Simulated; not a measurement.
The system is AgI.

```
I Ag
1.0
     0.00000    3.23650    3.23650
     3.23650    0.00000    3.23650
     3.23650    3.23650    0.00000
I Ag
1 1
Direct
  0.75000 0.75000 0.75000
  0.00000 0.00000 0.00000
```

Measurements of this composition are mostly on another form, of space group No. 229.

Base run:

* Program: an electronic-structure code
* Functional: LDA
* Potentials or basis: built-in PAW
* Cutoff: 420 eV (not typed: the program's choice for these potentials)
* k mesh: 7 × 7 × 7
* Occupations: fermi-dirac, width 0.05 eV
* Spin: no spin polarisation

Its results: band gap on the k mesh 1.05 eV, direct; pressure -2.1 GPa.

The run is repeated on the same cell with these changes: functional from LDA to r2SCAN; cutoff from 420 eV (not typed: the program's choice for these potentials) to 500 eV (not typed: the program's choice for these potentials). What comes out?

Band gap on the k mesh 1.82 eV, direct; pressure 1.6 GPa.

r2SCAN gives the wider gap, since meta-GGAs in the generalised Kohn-Sham scheme recover part of the derivative discontinuity.

Caveats: spin-orbit coupling is left out, which moves the levels of the heavy elements; the PAW data sets come from PBE, with cores solved anew for the run's functional, which leaves a small shift of forces and pressure.

Wall time of the runs with 2 atoms in the input: LDA band structure, 12 s on one thread of Intel Xeon at 2.3 GHz; r2SCAN band structure, 28 s on 2 threads of Intel Xeon at 2.5 GHz (Skylake/Cascade Lake). The times give a sense of scale, and aren't a controlled comparison. The hosts were shared with other jobs. The program was a development build.
